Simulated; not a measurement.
Relaxed structure of pyrrole on the (111) surface of GaAs, one molecule per 55.8 Å² (the molecule's atoms stand last):

```
CELL_PARAMETERS angstrom
8.02671 0.00000 0.00000
-4.01336 6.95134 0.00000
0.00000 0.00000 22.09611
ATOMIC_POSITIONS crystal
As 0.50000 0.00000 0.36205
As 0.50000 0.50000 0.36205
As 0.00000 0.00000 0.36205
As 0.00000 0.50000 0.36205
Ga 0.16667 0.83333 0.39913
Ga 0.16667 0.33333 0.39913
Ga 0.66667 0.83333 0.39913
Ga 0.66667 0.33333 0.39913
As 0.68185 0.85129 0.51648
As 0.68048 0.32741 0.51733
As 0.17228 0.83620 0.51662
As 0.14963 0.32475 0.51954
Ga 0.34354 0.66514 0.53687
Ga 0.34259 0.17761 0.53744
Ga 0.83387 0.66507 0.54434
Ga 0.82821 0.16403 0.57480
C 0.13671 0.75381 0.68583
C 0.94591 0.61035 0.67328
C 0.84248 0.70327 0.65860
N 0.96737 0.89870 0.66567
C 0.14577 0.93110 0.68025
H 0.25665 0.73271 0.69674
H 0.88799 0.45571 0.67300
H 0.68831 0.64694 0.65628
H 0.93347 0.00229 0.65414
H 0.26642 0.07616 0.68491
```

The calculation used DFT PBE+D3(BJ), scalar-relativistic, plane waves, PAW. Settings: cutoff 420 eV, Γ-centred mesh 2×2×1 on the computed 26-atom cell, Gaussian smearing of 0.05 eV; no spin polarisation. A dipole correction removes the field between periodic images along c.

The slab and the molecular layer are also computed alone at these places.

Q: How does the adsorption energy per molecule split into interaction and deformation?

A: E_ads = -0.743 eV: interaction of the rigid parts -0.853 eV, deformation of the slab +0.057 eV, deformation of the molecule with its lateral interactions +0.054 eV.

Q: How much charge moves across the plane at z = 13.58 Å, midway between slab and molecule?

A: About 0.07 electrons a cell move down to the slab; half the integral of |Δρ| is 0.48 e.

Wall time of the runs, where recorded: PBE+D3(BJ) cell relaxation (2 atoms), 5.2 s; PBE+D3(BJ) single point (3 runs, 10 to 26 atoms), 1.4 to 7.1 s each; PBE+D3(BJ) relaxation (5 runs, 10 to 26 atoms), 20 s to 4.1 min each. They ran on 4 threads of various AMD EPYC, Arm Neoverse and Intel Xeon processors. This isn't a like-for-like benchmark. The hosts were shared, so the times are rough. The program was a development build.
